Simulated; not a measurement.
Before relaxation, 1 SF6 a cell, tilted, over a top S site (ZnS, P6_3mc (No. 186), (1 0 0) face):

```xyz
23
Lattice="7.5879 0.0000 0.0000 0.0000 6.2355 0.0000 0.0000 0.0000 25.2006" Properties=species:S:1:pos:R:3 pbc="T T T"
Zn    3.7939    6.2005    8.0000
Zn    0.0000    6.2005    8.0000
S     3.7939    3.8698    8.0000
S     0.0000    3.8698    8.0000
Zn    5.6909    3.0827    9.0952
Zn    1.8970    3.0827    9.0952
S     5.6909    0.7521    9.0952
S     1.8970    0.7521    9.0952
Zn    5.6909    6.1703   11.3829
Zn    1.8970    6.1703   11.3829
S     5.6909    3.8158   11.3624
S     1.8970    3.8158   11.3624
Zn    0.0000    2.7074   11.9237
Zn    3.7939    2.7074   11.9237
S     0.0000    0.5785   12.5167
S     3.7939    0.5785   12.5167
S     3.0918    0.4527   16.3465
F     2.3897    0.3271   17.7564
F     3.7939    0.5785   14.9367
F     4.2718   -0.4685   16.8520
F     1.9120    1.3741   15.8411
F     3.8738    1.7302   16.8498
F     2.3100   -0.8247   15.8433
```

These are results of DFT PBE+D3(BJ), scalar-relativistic, plane waves, PAW, not measurements. Cutoff 420 eV; k points 2×3×1 on the computed 23-atom cell (Γ-centred); Gaussian smearing, width 0.05 eV; no spin polarisation. The cell repeats along c with a dipole correction in the vacuum.

Atoms 1, 2, 3, 4, 5, 6, 7, 8 (counted from 1) are held. The cell is fixed. Force threshold 0.04 eV/Å.

Task: Where does it end?

Result: The energy falls by 0.460 eV in 34 steps, to:

```yaml
crystal:
  lattice:
    - [7.58789, 0.00000, 0.00000]
    - [0.00000, 6.23549, 0.00000]
    - [0.00000, 0.00000, 25.20057]
  atoms:
    - { symbol: Zn, position: [0.50000, 0.99439, 0.31745] }
    - { symbol: Zn, position: [0.00000, 0.99439, 0.31745] }
    - { symbol: S, position: [0.50000, 0.62061, 0.31745] }
    - { symbol: S, position: [0.00000, 0.62061, 0.31745] }
    - { symbol: Zn, position: [0.75000, 0.49439, 0.36091] }
    - { symbol: Zn, position: [0.25000, 0.49439, 0.36091] }
    - { symbol: S, position: [0.75000, 0.12061, 0.36091] }
    - { symbol: S, position: [0.25000, 0.12061, 0.36091] }
    - { symbol: Zn, position: [0.75027, 0.98826, 0.45134] }
    - { symbol: Zn, position: [0.25006, 0.98886, 0.45176] }
    - { symbol: S, position: [0.75015, 0.61154, 0.45092] }
    - { symbol: S, position: [0.25006, 0.61176, 0.45104] }
    - { symbol: Zn, position: [0.00013, 0.43383, 0.47324] }
    - { symbol: Zn, position: [0.50007, 0.43395, 0.47319] }
    - { symbol: S, position: [0.99952, 0.09219, 0.49632] }
    - { symbol: S, position: [0.50081, 0.09222, 0.49617] }
    - { symbol: S, position: [0.25855, 0.09845, 0.64964] }
    - { symbol: F, position: [0.04849, 0.10190, 0.65226] }
    - { symbol: F, position: [0.46854, 0.09544, 0.64697] }
    - { symbol: F, position: [0.26297, 0.91918, 0.69486] }
    - { symbol: F, position: [0.25402, 0.27861, 0.60461] }
    - { symbol: F, position: [0.26655, 0.28084, 0.69405] }
    - { symbol: F, position: [0.25053, 0.91599, 0.60543] }
```

The end is the local minimum or symmetric point that this start leads to. The slab is only 4.4 Å thick, so the energy isn't converged with thickness.

Cost: 1 run of about 22 core-minutes, on Intel Xeon 6975P-C (Granite Rapids) (shared hosts).